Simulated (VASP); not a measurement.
## B2W in VASP: convergence with k mesh

Input of the first run (k mesh 3 × 3 × 2); the others differ in this setting and in those tied to it:

Contents of INCAR:

```
  PREC = Accurate
  ENCUT = 600
  EDIFF = 1E-6
  ISMEAR = 0
  SIGMA = 0.02
  LREAL = F
  LASPH = T
  NELM = 60
  ALGO = Normal
  ISIF = 2
  LWAVE = F
  LCHARG = F
  METAGGA = R2SCAN
  LMIXTAU = T
```

KPOINTS

```
Automatic mesh
0
Gamma
  3 3 2
```

Contents of POSCAR:

```
B2W
1.0
    3.0200000000      0.0000000000      0.0000000000
   -1.5100000000      2.6153967194      0.0000000000
    0.0000000000      0.0000000000      3.0500000000
W B
1 2
Direct
    0.0000000000      0.0000000000      0.0000000000
    0.6666666667      0.3333333333      0.5000000000
    0.3333333333      0.6666666667      0.5000000000
```

Potentials or basis: VASP PAW PBE potentials, release 64 (W_sv_GW, B_GW).

Command:

```bash
$ cat potpaw_PBE.64/W_sv_GW/POTCAR potpaw_PBE.64/B_GW/POTCAR > POTCAR
$ mpirun -np 1 vasp_std > vasp.out
```

Hardware: 1 thread of Intel(R) Xeon(R) Platinum 8559C (Emerald Rapids), on a shared host.

```csv
k mesh,"energy less the tightest run, at zero smearing (meV/atom)",pressure (GPa),SCF cycles,CPU time (s),peak memory (GiB)
3 × 3 × 2,298.88,41.70,20,21,0.14
4 × 4 × 3,29.77,32.59,17,25,0.14
5 × 5 × 4,-11.99,32.52,18,20,0.14
6 × 6 × 5,-4.01,31.53,17,21,0.14
7 × 7 × 6,-8.28,31.54,17,25,0.15
9 × 9 × 8,4.82,32.12,17,64,0.16
11 × 11 × 10,1.99,32.29,18,80,0.18
14 × 14 × 12,2.56,32.16,17,94,0.21
17 × 17 × 14,0.00,32.09,18,230,0.25
```

Against the tightest run, the pressure stays within 0.1 GPa from 14 × 14 × 12 on. Not settled before the last step: the energy (to 1 meV/atom). Meshes of other sizes hit other points, so gaps and Fermi surfaces needn't settle smoothly. The tightest run that finished is the yardstick and may itself not be fully converged.

Caveat, for the tightest run too: the pressure on the cell as given is tens of GPa; the PAW data sets were made with another functional, which shifts forces and pressure a little. The run has no spin-orbit coupling, so splittings on W are missing.
